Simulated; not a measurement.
Runs of the program on Si. It takes space group P6/mmm (No. 191, hexagonal). The conventional cell has a = 2.621 Å, b = 2.621 Å, c = 2.466 Å, α = 90.00°, β = 90.00°, γ = 120.00°. Around Si (site symmetry 6/mmm) lie 8 Si at 2.47 to 2.62 Å. This isn't the form of Si at room conditions, which is diamond.

```csv
level,cell,smearing,screening (1/Å),share of exact exchange,gap on the mesh (eV),pressure (GPa)
HSE06 form with a typed share of exact exchange,as given,fermi-dirac 0.05 eV,0.3,0.25,none,2.7
HSE06 form with a typed share of exact exchange,as given,fermi-dirac 0.05 eV,0.1,0.25,none,2.6
HSE06 form with a typed share of exact exchange,as given,fermi-dirac 0.05 eV,0.4,0.25,none,(a)
HSEsol+D3(BJ),cell strained at random at fixed volume,gaussian 0.05 eV,-,-,none,-4.9
HSE06 form with a typed share of exact exchange,as given,fermi-dirac 0.05 eV,0.2,0.25,none,2.6
HSE06 form with a typed share of exact exchange,as given,fermi-dirac 0.05 eV,0.15,0.25,none,2.6
HSE06 form with a typed share of exact exchange,as given,fermi-dirac 0.05 eV,0.6,0.25,none,3.3
```

Alike in all rows: task single point; potentials or basis built-in PAW; no spin polarisation; k mesh 6 × 6 × 6; cutoff (eV) 420; the mesh is coarse, so values aren't converged.

Q: Estimate the missing entries.

A: (a) 2.9.

Caveats: all runs use coarse meshes; the PAW data sets come from PBE, with cores solved anew for the run's functional, which leaves a small shift of forces and pressure; the thresholds are loose for stress; pairwise dispersion overbinds metals, which lowers pressure and volume (some runs); the dispersion damping was fitted for another functional or another form of the correction (some runs).

A gap of «none» marks a metal or a gap under the smearing width.

Cost: 7 timed runs behind this took 2 to 11 s of wall time each (median 2.1 s), on 2 threads of Intel Xeon 6975P-C (Granite Rapids) or Intel Xeon Platinum 8175M (Skylake/Cascade Lake). Among them: HSEsol+D3(BJ) single point, 11 s. Launch command: `dft run input.yaml --threads 2 --pin off --max-ram 5632MiB --backend cpu --events-out ev --progress --plain --runs-dir out`. The hosts were shared with other jobs. The program was a development build.
